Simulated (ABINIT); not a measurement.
# CrN (F-43m) in ABINIT: optical spectrum with PBEsol

Aim: the optical spectrum of CrN with PBEsol.

Everything below comes from runs of ABINIT 10.8.3 (patched build). Logs are shortened: lines on timing, memory, paths and dates and some standing lists are left out, and cuts for length are marked. The log counts tension as positive stress, the text compression.

### Step 1. The cell of the first run

The structure is cubic, space group F-43m (No. 216). Conventional cell: a = 4.279 Å, b = 4.279 Å, c = 4.279 Å, α = 90.00°, β = 90.00°, γ = 90.00°. Cr (site symmetry -43m) is surrounded by 4 N at 1.85 Å. Around N (site symmetry -43m) lie 4 Cr at 1.85 Å.

The cell comes from a database or a generator and needn't be the stable form of this composition.

### Step 2. Optical spectrum, PBEsol, collinear spin, ferromagnetic start (volume scaled by 0.92)

File run.abi:

```
# Datasets
ndtset 3

# Pseudopotentials
pp_dirpath "./"
pseudos "Cr.upf, N.upf"

# Structure
acell 3*1.0
rprim
     0.0000000000     4.0431777482     4.0431777482
     4.0431777482     0.0000000000     4.0431777482
     4.0431777482     4.0431777482     0.0000000000
ntypat 2
znucl 24 7
natom 2
typat 1 2
chkprim 0
chksymtnons 0
tolsym 1.0e-6
xred
            3/4            3/4            3/4
            0.0            0.0            0.0

# Plane-wave basis
ecut 43.0

# k points
ngkpt 6 6 6
nshiftk 4
shiftk
     0.5000000000     0.5000000000     0.5000000000
     0.5000000000     0.0000000000     0.0000000000
     0.0000000000     0.5000000000     0.0000000000
     0.0000000000     0.0000000000     0.5000000000
istwfk *1

# Exchange and correlation
ixc -116133

# Bands and occupations
occopt 3
tsmear 0.272 eV

# Spin
nsppol 2
spinat
     0.0000000000     0.0000000000     3.0000000000
     0.0000000000     0.0000000000     0.0000000000

# SCF cycle
nstep 80
npulayit 2

# Output
iomode 3
prteig 0
prtebands 0

# Dataset 1: ground state
nband1 15
tolvrs1 1.0e-12
prtden1 1
prtwf1 0
kptopt1 1

# Dataset 2: empty bands at fixed density
iscf2 -3
getden2 1
nband2 26
nbdbuf2 4
tolwfr2 1.0e-12
nstep2 120
prtden2 0
kptopt2 1

# Dataset 3: wave functions and velocity matrix elements in the full zone
optdriver3 8
wfk_task3 "wfk_optics_fullbz"
getwfk3 2
nband3 22
kptopt3 1
prtevk3 1
inclvkb3 2
```

File optic.abi:

```
&FILES
 ddkfile_1 = 'runo_DS3_1_EVK.nc',
 ddkfile_2 = 'runo_DS3_2_EVK.nc',
 ddkfile_3 = 'runo_DS3_3_EVK.nc',
 wfkfile = 'runo_DS3_WFK.nc'
/
&PARAMETERS
 broadening = 0.007350,
 domega = 0.002,
 maxomega = 0.8,
 scissor = 0.000000,
 tolerance = 0.002
/
&COMPUTATIONS
 num_lin_comp = 1,
 lin_comp = 11,
 num_nonlin_comp = 0
/
```

Potentials or basis: PseudoDojo NC SR PBEsol v0.4.1 standard.

On the command line:

```
> abinit run.abi > log 2>&1
> optic optic.abi > optic.log 2>&1
```

run.abo:

```text
.Version 10.8.3 of ABINIT
 DATASET    1 : space group F-4 3 m (#216); Bravais cF (face-center cubic)
================================================================================
 Values of the parameters that define the memory need for DATASET  1.
     intxc =       0    ionmov =       0      iscf =       7    lmnmax =       6
     lnmax =       6     mgfft =      36  mpssoang =       3    mqgrid =    3001
     natom =       2  nloc_mem =       1    nspden =       2   nspinor =       1
    nsppol =       2      nsym =      24    n1xccc =    2501    ntypat =       2
    occopt =       3   xclevel =       2
       mpw =        1810          nfft =       46656          nkpt =          28
================================================================================
================================================================================
[... 13 lines left out ...]
 DATASET    3 : space group F-4 3 m (#216); Bravais cF (face-center cubic)
================================================================================
 Values of the parameters that define the memory need for DATASET  3.
     intxc =       0    ionmov =       0      iscf =       7    lmnmax =       6
     lnmax =       6     mgfft =      36  mpssoang =       3    mqgrid =    3001
     natom =       2  nloc_mem =       1    nspden =       2   nspinor =       1
    nsppol =       2      nsym =      24    n1xccc =    2501    ntypat =       2
    occopt =       3   xclevel =       2
       mpw =        1810          nfft =       46656          nkpt =          28
================================================================================
================================================================================

--------------------------------------------------------------------------------
------------- Echo of variables that govern the present computation ------------
--------------------------------------------------------------------------------
 -outvars: echo values of preprocessed input variables --------
            acell      1.0000000000E+00  1.0000000000E+00  1.0000000000E+00 Bohr
              amu      5.19961000E+01  1.40067400E+01
          chkprim           0
      chksymtnons           0
             ecut      4.30000000E+01 Hartree
           getden1          0
           getden2          1
           getden3          0
           getwfk1          0
           getwfk2          0
           getwfk3          2
             iscf1          7
             iscf2         -3
             iscf3          7
              ixc     -116133
           jdtset        1    2    3
         kptrlatt        6   -6    6     -6    6    6     -6   -6    6
          kptrlen      4.85181330E+01
            natom           2
            nband1         15
            nband2         26
            nband3         22
           nbdbuf1          0
           nbdbuf2          4
           nbdbuf3          0
           ndtset           3
            ngfft          36      36      36
             nkpt          28
         npulayit           2
           nspden           2
           nsppol           2
            nstep1         80
            nstep2        120
            nstep3         80
             nsym          24
           ntypat           2
           occopt           3
        optdriver1          0
        optdriver2          0
        optdriver3          8
           prtden1          1
           prtden2          0
           prtden3          1
        prtebands           0
           prteig           0
           prtevk1          0
           prtevk2          0
           prtevk3          1
            prtwf1          0
            prtwf2          1
            prtwf3          1
            rprim      0.0000000000E+00  4.0431777482E+00  4.0431777482E+00
                       4.0431777482E+00  0.0000000000E+00  4.0431777482E+00
                       4.0431777482E+00  4.0431777482E+00  0.0000000000E+00
           shiftk      5.00000000E-01  5.00000000E-01  5.00000000E-01
          spgroup         216
[... 280 lines left out ...]
 prteigrs : prtvol=0 or 1, do not print more k-points.

--- !ResultsGS
iteration_state: {dtset: 2, }
comment   : Summary of ground state results
lattice_vectors:
- [  0.0000000,   4.0431777,   4.0431777, ]
- [  4.0431777,   0.0000000,   4.0431777, ]
- [  4.0431777,   4.0431777,   0.0000000, ]
lattice_lengths: [   5.71792,    5.71792,    5.71792, ]
lattice_angles: [ 60.000,  60.000,  60.000, ] # degrees, (23, 13, 12)
lattice_volume:   1.3218997E+02
convergence: {deltae:  0.000E+00, res2:  0.000E+00, residm:  9.983E-13, diffor:  0.000E+00, }
etotal    :  -9.92867866E+01
entropy   :   0.00000000E+00
fermie    :   3.91391940E-01
cartesian_stress_tensor: null
pressure_GPa: null
xred      :
- [  7.5000E-01,   7.5000E-01,   7.5000E-01, Cr]
- [  0.0000E+00,   0.0000E+00,   0.0000E+00,  N]
cartesian_forces: null
force_length_stats: {min: null, max: null, mean: null, }
...

 Integrated electronic and magnetization densities in atomic spheres:
 ------------------------------------------------------------------------------------------------------------
 Radius=ratsph(iatom), smearing ratsm=  0.0000. Diff(up-dn)=approximate z local magnetic moment.
    Atom    Radius    up_density   dn_density  Total(up+dn)  Diff(up-dn)
    1 Cr   2.00000     6.689731     5.306262     11.995993     1.383469
    2  N   2.00000     2.707659     2.745509      5.453167    -0.037850
 ------------------------------------------------------------------------------------------------------------
  Sum:                 9.397389     8.051770     17.449160     1.345619
 Total magnetization (from the atomic spheres):                1.345619
 Total magnetization (exact up - dn):                          1.434599

================================================================================

 ----iterations are completed or convergence reached----

 Mean square residual over all n,k,spin=   43.137E-14; max=  99.827E-14
 reduced coordinates (array xred) for    2 atoms
       0.750000000000      0.750000000000      0.750000000000
       0.000000000000      0.000000000000      0.000000000000

 cartesian coordinates (angstrom) at end:
    1      3.20933628378907     3.20933628378907     3.20933628378907
    2      0.00000000000000     0.00000000000000     0.00000000000000
 length scales=  1.000000000000  1.000000000000  1.000000000000 bohr
              =  0.529177210544  0.529177210544  0.529177210544 angstroms
 Eigenvalues (hartree) for nkpt=  28  k points, SPIN UP:
 kpt#   1, nband= 26, wtk=  0.02778, kpt= -0.0833 -0.1667  0.0000 (reduced coord)
  -2.27812   -1.23064   -1.22940   -1.22930   -0.22420    0.14823    0.17091    0.17153
   0.33603    0.34870    0.51957    0.54565    0.54626    0.55969    0.89673    0.96744
   0.98125    1.08561    1.20066    1.22404    1.30941    1.33994    1.42095    1.70772
   1.77690    1.78357
      occupation numbers for kpt#   1
   1.00000    1.00000    1.00000    1.00000    1.00000    1.00000    1.00000    1.00000
   0.99608    0.98622    0.00000    0.00000    0.00000    0.00000    0.00000    0.00000
   0.00000    0.00000    0.00000    0.00000    0.00000    0.00000    0.00000    0.00000
   0.00000    0.00000
 prteigrs : prtvol=0 or 1, do not print more k-points.

 Eigenvalues (hartree) for nkpt=  28  k points, SPIN DOWN:
 kpt#   1, nband= 26, wtk=  0.02778, kpt= -0.0833 -0.1667  0.0000 (reduced coord)
  -2.22012   -1.17229   -1.17091   -1.17080   -0.22358    0.16092    0.18451    0.18503
   0.40118    0.41847    0.53416    0.56929    0.57282    0.58362    0.91075    0.98450
   0.99993    1.10442    1.21326    1.24258    1.32119    1.35899    1.43849    1.72684
   1.78843    1.79487
      occupation numbers for kpt#   1
   1.00000    1.00000    1.00000    1.00000    1.00000    1.00000    1.00000    1.00000
   0.27311    0.06245    0.00000    0.00000    0.00000    0.00000    0.00000    0.00000
   0.00000    0.00000    0.00000    0.00000    0.00000    0.00000    0.00000    0.00000
   0.00000    0.00000
 prteigrs : prtvol=0 or 1, do not print more k-points.

--- !EnergyTerms
iteration_state     : {dtset: 2, }
comment             : Components of total free energy in Hartree
kinetic             :  4.56290890961591E+01
hartree             :  2.36449900095439E+01
xc                  : -1.61304276691005E+01
Ewald energy        : -6.95941178126632E+01
psp_core            :  3.23656725204407E+00
local_psp           : -7.85699765361438E+01
non_local_psp       : -7.49039396067812E+00
internal            : -9.92742696208386E+01
'-kT*entropy'       : -1.25167984160707E-02
total_energy        : -9.92867864192547E+01
...

--- !EnergyTermsDC
iteration_state     : {dtset: 2, }
comment             : '"Double-counting" decomposition of free energy'
band_energy         : -9.94198389426486E+00
Ewald energy        : -6.95941178126632E+01
psp_core            :  3.23656725204407E+00
xc_dc               : -2.29747352985182E+01
internal            : -9.92742697534022E+01
'-kT*entropy'       : -1.25167984160707E-02
total_energy_dc     : -9.92867865518183E+01
...

================================================================================
== DATASET  3 ==================================================================

--- !DatasetInfo
iteration_state: {dtset: 3, }
dimensions: {natom: 2, nkpt: 28, mband: 22, nsppol: 2, nspinor: 1, nspden: 2, mpw: 1810, }
cutoff_energies: {ecut:  43.0, pawecutdg:  -1.0, }
electrons: {nelect:   1.90000000E+01, charge:   0.00000000E+00, occopt:   3.00000000E+00, tsmear:   9.99581563E-03, }
meta: {optdriver: 8, wfk_task: 7, }
...

 mkfilename : getwfk/=0, take file _WFK from output of DATASET   2.

--------------------------------------------------------------------------------

 Computation of velocity matrix elements (DDK)

 Parameters extracted from the Abinit header:
    ecut:     43.0
    nkpt:    864
    mband:   26
    nsppol:  2
    nspinor: 1
    useylm:  0
    inclvkb: 2
    bmin: 1, bmax: 26
    Computing diagonal and off-diagonal matrix elements
    Between band index bmin: 1, bmax: 26

== END DATASET(S) ==============================================================
================================================================================

 -outvars: echo values of variables after computation  --------
            acell      1.0000000000E+00  1.0000000000E+00  1.0000000000E+00 Bohr
           etotal1    -9.9286786552E+01
           etotal2    -9.9286786552E+01
           etotal3     0.0000000000E+00
            fcart1    -1.6649312687E-29 -1.6649312687E-29  4.9947938061E-29
                       1.6649312687E-29  1.6649312687E-29 -4.9947938061E-29
            fcart3     0.0000000000E+00  0.0000000000E+00  0.0000000000E+00
                       0.0000000000E+00  0.0000000000E+00  0.0000000000E+00
            rprim      0.0000000000E+00  4.0431777482E+00  4.0431777482E+00
                       4.0431777482E+00  0.0000000000E+00  4.0431777482E+00
                       4.0431777482E+00  4.0431777482E+00  0.0000000000E+00
           strten1    -2.9058273206E-04 -2.9058273206E-04 -2.9058273206E-04
                       0.0000000000E+00  0.0000000000E+00  0.0000000000E+00
           strten3     0.0000000000E+00  0.0000000000E+00  0.0000000000E+00
                       0.0000000000E+00  0.0000000000E+00  0.0000000000E+00
           xangst      3.2093362838E+00  3.2093362838E+00  3.2093362838E+00
                       0.0000000000E+00  0.0000000000E+00  0.0000000000E+00
             xred      7.5000000000E-01  7.5000000000E-01  7.5000000000E-01
                       0.0000000000E+00  0.0000000000E+00  0.0000000000E+00
 Calculation completed.
```

It took 4 min on 1 thread of Arm Neoverse V1, shared host; peak memory 1.4 GiB.

The run converged, but some of its settings lie outside the range that counts as converged (typed here: width = 0.272; npulayit = 2), so its numbers aren't taken as properties of the crystal.

Results:

| Quantity | Value |
| --- | --- |
| Free energy | -2701.7311 eV |
| Pressure | 8.5 GPa |
| Net moment | 1.43 μB per cell |
| Site moments | Cr +1.38; N -0.04 μB |

Caveat: Libxc's GGAs can fail where the two spin gradients oppose each other; the intraband (Drude) term is left out; spectra need much finer meshes, so this one isn't converged; independent-particle spectra lack excitons; a cell with one magnetic atom can't hold antiferromagnetic order, which such compounds often take.
